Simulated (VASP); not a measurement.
## ZrCl2 under changes of volume

One of the cells (20.903 Å³/atom); the others are scaled copies at fixed shape and fractional positions:

```
Zr Cl
1.0
     1.67965    0.96975    6.41664
    -1.67965    0.96975    6.41664
     0.00000   -1.93949    6.41664
Zr Cl
1 2
Direct
  0.00000 0.00000 0.00000
  0.75400 0.75400 0.75400
  0.57900 0.57900 0.57900
```

| Property | Result |
| --- | --- |
| Program | VASP 6.6.1 |
| Functional | PBE |
| Potentials or basis | VASP PAW PBE potentials, release 64 (Zr_sv, Cl) |
| Cutoff | 520 eV |
| k mesh | 9 × 9 × 9 |
| Occupations | fermi-dirac, width 0.05 eV |
| Spin | no spin polarisation |

| volume (Å³/atom) | energy over the lowest point (meV/atom) | pressure (GPa) | gap on the mesh (eV) | largest force (eV/Å) |
| --- | --- | --- | --- | --- |
| 20.050 | 53.50 | 9.2 | 0.90 | 0.802 |
| 20.477 | 31.97 | 6.8 | 0.89 | 0.575 |
| 20.903 | 16.44 | 4.7 | 0.89 | 0.366 |
| 21.757 | ? | ? | ? | ? |
| 22.183 | 0.00 | -0.5 | 0.86 | 0.218 |

**Question.** What does the run at 21.757 Å³/atom give?

**Answer.** Energy over the lowest point 0.98 meV/atom; pressure 1.1 GPa; gap on the mesh 0.87 eV; largest force 0.057 eV/Å.

Worked out: A Birch-Murnaghan fit of order 2 (a polynomial in V^(-2/3)) to the other rows has its minimum at 22.06 Å³/atom with B0 = V·E''(V) = 80 GPa at fixed shape and positions, which overstates the stiffness. It gives 0.90 meV/atom at 21.757 Å³/atom, against the run's 0.98, and -dE/dV = 1.1 GPa, against 1.1. A straight line through the other rows of the gap, of slope -0.389 eV per unit of ln V, gives 0.87 eV, against the run's 0.87.

Energies are extrapolated to zero smearing.

Caveats: an odd mesh through Γ misses points on the zone boundary, where band edges often lie. Spin-orbit coupling on Zr is left out.

Time and hardware: 5 timed runs behind this (PBE equation of state; inputs of 3 atoms) needed 7.5 to 9.8 min of wall time each (median 8 min), on one MPI rank of AMD EPYC 7R13 (Zen 3). Launch command: `mpirun -np 1 vasp_std > vasp.out`. The hosts were shared, so the times are rough.
